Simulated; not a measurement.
## ScCd: what changed settings do

All trials start from this input:

```yaml
crystal:
  lattice:
    - [3.52625559, 0.0, 0.0]
    - [0.0, 3.52625559, 0.0]
    - [0.0, 0.0, 3.52625559]
  atoms:
    - { symbol: Sc, position: [0.5, 0.5, 0.5] }
    - { symbol: Cd, position: [0.0, 0.0, 0.0] }
basis:
  ecutwfc: 420
kpoints:
  mp_grid: { grid: [4, 4, 4] }
hamiltonian:
  xc: pbe
scf:
  occupations: { method: gaussian, width: 0.1 }
output:
  forces: true
  stress: true
  eigenvalues: true
```

Command:

```bash
dft run input.yaml --threads 1 --pin off --max-ram 1331MiB --backend cpu --events-out ev --progress --plain --runs-dir out
```

The run converges in 6 SCF iterations on 10 irreducible k-points: pressure 1.10 GPa, no gap.

The inputs are trials, many of them unsound on purpose. Their numbers show the effect of the settings and aren't properties of the material. Each trial's input is given as a difference from the reference's; energies are extrapolated to zero smearing where there is one, and pressure is positive in compression. Charged cells sit in a uniform background, and their pressures hang on that convention.

Trial 1:

```diff
 crystal:
+  symmetry: { time_reversal: false }
 basis:
-  ecutwfc: 420
+  ecutwfc: "9 Ha"
 kpoints:
+  gamma: true
 scf:
-  occupations: { method: gaussian, width: 0.1 }
+  occupations: { method: gaussian, width: 0.061 }
+  n_extra_bands: 5
+  max_iter: 99
```

The program refuses the input:

```text
Error: YAML parse error: error: line 14 column 3: unknown field `gamma`, expected one of mp_grid, list, band_path, initial_grid, further_shifts
```

Next try, without the unknown key:

```diff
 kpoints:
-  gamma: true
```

The program refuses the input:

```text
Error: inconsistent input (crystal.symmetry.time_reversal, crystal.symmetry.detect): time_reversal: false is refused where crystal.symmetry.detect is not typed false — with detection left on, false cannot take time reversal from the run: detection, or the section that takes its place, decides whether it is kept …
```

Next try, with these keys changed back:

```diff
 crystal:
-  symmetry: { time_reversal: false }
```

The run converges in 7 SCF iterations on 10 irreducible k-points: energy 1.24 eV per atom above the reference, pressure 0.61 GPa (unreliable at so low a cutoff), no gap. It warns that the cutoff lies under the recommended one, 420 eV for these potentials.

Trial 2:

```diff
 hamiltonian:
+  dispersion: d4
```

The run converges in 6 SCF iterations on 10 irreducible k-points: pressure -1.29 GPa, no gap.

Trial 3:

```diff
 scf:
-  occupations: { method: gaussian, width: 0.1 }
+  occupations: { method: cold, width: 0.0029 }
+  mixing:
+    beta: 0.048
+    ndim: 1
+    preconditioner: none
+    globalisation: backtrack
+  eigensolver: { kind: lobpcg }
+  max_iter: 74
```

The program refuses the input:

```text
Error: YAML parse error: error: line 22 column 24: unknown variant `lobpcg`, expected one of auto, dense, davidson, support_functions
```

Next try, with these keys changed back:

```diff
 scf:
-  eigensolver: { kind: lobpcg }
```

The run converges in 9 SCF iterations on 10 irreducible k-points: energy 3.94 meV per atom above the reference, pressure 1.06 GPa, no gap.

Trial 4:

```diff
 hamiltonian:
-  xc: pbe
+  xc: lda
+  hubbard: { sites: [{ species: Cd, l: d, u_eff: 6.2 }] }
```

The run converges in 7 SCF iterations on 10 irreducible k-points: pressure -3.89 GPa, no gap. It warns that the count of filled bands differs between k-points. Under a U the state reached may not be the lowest.

Trial 5:

```diff
 crystal:
   atoms:
-    - { symbol: Sc, position: [0.5, 0.5, 0.5] }
-    - { symbol: Cd, position: [0.0, 0.0, 0.0] }
+    - { symbol: Sc, position: [1.094, 0.593, 1.276] }
+    - { symbol: Cd, position: [0.594, 0.093, 0.776] }
 basis:
-  ecutwfc: 420
+  ecutwfc: "8 Ha"
 kpoints:
-  mp_grid: { grid: [4, 4, 4] }
+  mp_grid: { grid: [1, 1, 1], shift: [0.25, 0.25, 0.25] }
 hamiltonian:
-  xc: pbe
+  xc: pbesol
 scf:
-  occupations: { method: gaussian, width: 0.1 }
+  occupations: { method: fixed }
+  lower_state_search: standard
+  max_iter: 74
```

The program refuses the input:

```text
Error: inconsistent input (scf.occupations.method, magnetization): a σ = 0 step fill (method: fixed, or a smearing width below the step floor) cannot realise an odd electron count (31) without a locked total moment — the per-k integer fill puts the same N_el/2 bands in each spin channel …
```

Next try, with these keys changed back:

```diff
 scf:
-  occupations: { method: fixed }
+  occupations: { method: gaussian, width: 0.1 }
```

The run converges in 8 SCF iterations on 1 irreducible k-point: pressure 1.04 GPa (unreliable at so low a cutoff), no gap. It warns that the cutoff lies under the recommended one, 420 eV for these potentials.

Trial 6:

```diff
 basis:
-  ecutwfc: 420
+  ecutwfc: 270
 kpoints:
-  mp_grid: { grid: [4, 4, 4] }
+  mp_grid: { kspacing: 0.63 }
 hamiltonian:
-  xc: pbe
+  xc: lda
 scf:
+  n_extra_bands: 5
 output:
-  stress: true
+  stress: false
+magnetization:
+  spin_polarized: true
+  initial_magnetization: 1.0
```

The run converges in 12 SCF iterations on 4 irreducible k-points: no gap, cell moment 0.31 μB. It warns that the cutoff lies under the recommended one, 420 eV for these potentials.

Trial 7:

```diff
+total_charge: 1
 scf:
-  occupations: { method: gaussian, width: 0.1 }
+  occupations: { method: methfessel_paxton, width: "0.01 Ry" }
```

The run converges in 9 SCF iterations on 10 irreducible k-points: pressure 13.85 GPa (with the neutralising background of the charged cell), no gap.

Trial 8:

```diff
 hamiltonian:
-  xc: pbe
+  xc: rpbe
```

The run converges in 6 SCF iterations on 10 irreducible k-points: pressure 3.61 GPa, no gap.